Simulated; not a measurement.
**La₂O₃: field gradients at two levels of theory**

Cell: a computed structure from the Materials Project (it need not be an observed phase), atoms as given.

```cif
data_structure
_symmetry_space_group_name_H-M 'P 1'
_symmetry_Int_Tables_number 1
_cell_length_a 3.9308
_cell_length_b 3.9308
_cell_length_c 6.1120
_cell_angle_alpha 90.000
_cell_angle_beta 90.000
_cell_angle_gamma 120.000
_cell_volume 81.78
loop_
_atom_site_label
_atom_site_type_symbol
_atom_site_fract_x
_atom_site_fract_y
_atom_site_fract_z
_atom_site_occupancy
La1 La 0.66667 0.33333 0.75376 1
La2 La 0.33333 0.66667 0.24624 1
O3 O 0.66667 0.33333 0.35411 1
O4 O 0.33333 0.66667 0.64589 1
O5 O 0.00000 0.00000 0.00000 1
```

Atom numbers follow the list; atoms alike are taken as one site, whose name carries the number of the first.

First run. All values are calculated (DFT, PBE, plane waves and PAW, scalar-relativistic, 420 eV cutoff, Γ-centred 7×7×4 k-points, Fermi–Dirac smearing 0.02 eV), not measured.

| site | atom | V_zz (10²¹ V/m²) | η |
| --- | --- | --- | --- |
| La | 1 | 11.23 | 0.00 |
| O3 | 3 | 0.81 | 0.00 |
| O5 | 5 | -0.88 | 0.00 |

Second run. The same atoms and settings, except that the functional is r2SCAN and the cutoff is 500 eV.

(1) Given the first result, estimate the second.

## Answers

(1) 

```json
{"site": "La", "atom": "1", "V_zz": "11.64", "η": "0.00", "change of V_zz": "+0.41"}
{"site": "O3", "atom": "3", "V_zz": "0.76", "η": "0.00", "change of V_zz": "-0.05"}
{"site": "O5", "atom": "5", "V_zz": "-0.88", "η": "0.00", "change of V_zz": "0.00"}
```

The largest change of V_zz is on La, from 11.23 to 11.64. In per cent, |V_zz| changes by +4 on La, -7 to -1 on O (all sites that start above 0.5).

Without spin–orbit coupling (the program notes it for La) the gradients can shift by some per cent, and by up to a factor of two, as the program warns.

Cost: of two timed runs behind this (inputs of 5 atoms), the shorter took 8.1 s of wall time and the longer 18 s, on one thread of Arm Neoverse V2. Launch command: `dft run input.yaml --threads 1 --pin off --max-ram 3072MiB --backend cpu --events-out ev --progress --plain --runs-dir out`. The hosts were shared, so the times are rough. The program was a development build.
